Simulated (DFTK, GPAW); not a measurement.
Given: the input of a run of GPAW 26.7.0 (ASE script) on SnSeS. The cell comes from a database or a generator and needn't be the stable form of this composition.

The input run.py:

```python
from ase import Atoms
from ase.dft.bandgap import bandgap
from ase.io import write
from ase.units import GPa
from gpaw import GPAW, PW, setup_paths

setup_paths.insert(0, '.')

atoms = Atoms(['Sn', 'Se', 'S'],
              cell=[[3.76020271, 0.0, 0.0],
                    [-1.880101355, 3.2564310702, 0.0],
                    [0.0, 0.0, 6.36402501]],
              scaled_positions=[[0.3333333333, 0.6666666667, 0.00764606],
                                [0.0, 0.0, 0.7577104],
                                [0.6666666667, 0.3333333333, 0.23464454]],
              pbc=True)

calc = GPAW(mode=PW(600),
            xc='PBEsol',
            kpts={'size': (8, 8, 4), 'gamma': True},
            occupations={'name': 'fermi-dirac', 'width': 0.05},
            nbands=24,
            convergence={'density': 1e-05, 'energy': 1e-05},
            maxiter=150,
            txt='gpaw.txt')
atoms.calc = calc
energy = atoms.get_potential_energy()
forces = atoms.get_forces()
stress = atoms.get_stress()
calc.write('gs.gpw')
write('result.traj', atoms)
print(f'Energy: {energy:.6f} eV')
print('Forces (eV/A):')
print(forces.round(4))
print('Stress (GPa):', (stress / GPa).round(3))
print('Fermi level:', round(calc.get_fermi_level(), 4), 'eV')
print(f'Gap: {bandgap(calc)[0]:.4f} eV, direct: {bandgap(calc, direct=True)[0]:.4f} eV')
```

Potentials or basis: PAW data sets generated in the run's folder for this functional, pw.

Command:

```sh
$ gpaw-setup -f PBEsol S Se Sn
$ OMP_NUM_THREADS=1 python run.py
```

Task: What does the same run look like in DFTK 0.8.2? Potentials or basis there: PseudoDojo SR PBEsol 0.4.1 standard (PBEsol), cutoff 1170 eV.

Result: As run (cutoffs and basis follow the program's own potentials, and thresholds, step limits or extra output files can differ):

Contents of run.jl:

```julia
using DFTK
using PseudoPotentialData
using Unitful, UnitfulAtomic
using LinearAlgebra, Printf
include("save.jl")
disable_threading()

# lattice vectors are the columns
lattice = austrip(1u"Å") * [    3.76020271   -1.880101355            0.0;
                      0.0   3.2564310702            0.0;
                      0.0            0.0     6.36402501]
symbols   = [:Sn, :Se, :S]
positions = [[0.3333333333, 0.6666666667, 0.00764606],
             [0.0, 0.0, 0.7577104],
             [0.6666666667, 0.3333333333, 0.23464454]]
pseudopotentials = PseudoFamily("dojo.nc.sr.pbesol.v0_4_1.standard.upf")
elements = Dict(s => ElementPsp(s, pseudopotentials) for s in unique(symbols))
atoms    = [elements[s] for s in symbols]

build_model(lattice, positions; symmetries=true) =
    model_DFT(lattice, atoms, positions;
              functionals=PBEsol(),
              temperature=austrip(0.05u"eV"),
              smearing=Smearing.FermiDirac(),
              symmetries)
Ecut  = 43.0  # hartree
kgrid = [8, 8, 4]
tol   = 1e-6
to_GPa = ustrip(uconvert(u"GPa", 1u"hartree/bohr^3"))

model = build_model(lattice, positions)
basis = PlaneWaveBasis(model; Ecut, kgrid)
display(basis)
scfres = self_consistent_field(basis;
                               tol,
                               nbandsalg=AdaptiveBands(model; n_bands_converge=23))
display(scfres.energies)
@printf "Fermi level: %.6f eV\n" ustrip(auconvert(u"eV", something(scfres.εF, NaN)))
forces = compute_forces_cart(scfres)
println("Forces (eV/Å)")
for (s, f) in zip(symbols, forces)
    @printf "%-3s %12.6f %12.6f %12.6f\n" s ustrip.(auconvert.(u"eV/Å", f))...
end
stress = compute_stresses_cart(scfres)
println("Stress (GPa)")
display(round.(stress * to_GPa; digits=4))
println("Levels at the first k-point (eV): ", round.(ustrip.(auconvert.(u"eV", scfres.eigenvalues[1][1:scfres.n_bands_converge])); digits=4))
save_scf!(scfres; forces, stress)
```

Potentials or basis: dojo.nc.sr.pbesol.v0_4_1.standard.upf (PBEsol).

Launch:

```bash
$ julia --threads=1 run.jl  # save.jl only writes the numbers to a file and isn't shown; printed stress counts tension as positive
```

Both were run:

|  | GPAW | DFTK |
| --- | --- | --- |
| Pressure | -0.9 GPa | -0.5 GPa |

The potentials hold 26 and 36 valence electrons a cell.

Pressure is positive in compression.

Wall time with 3 atoms in the input: PBEsol single point in GPAW, 51 s on one thread of Arm Neoverse V1. The hosts were shared with other jobs, which can slow a run.
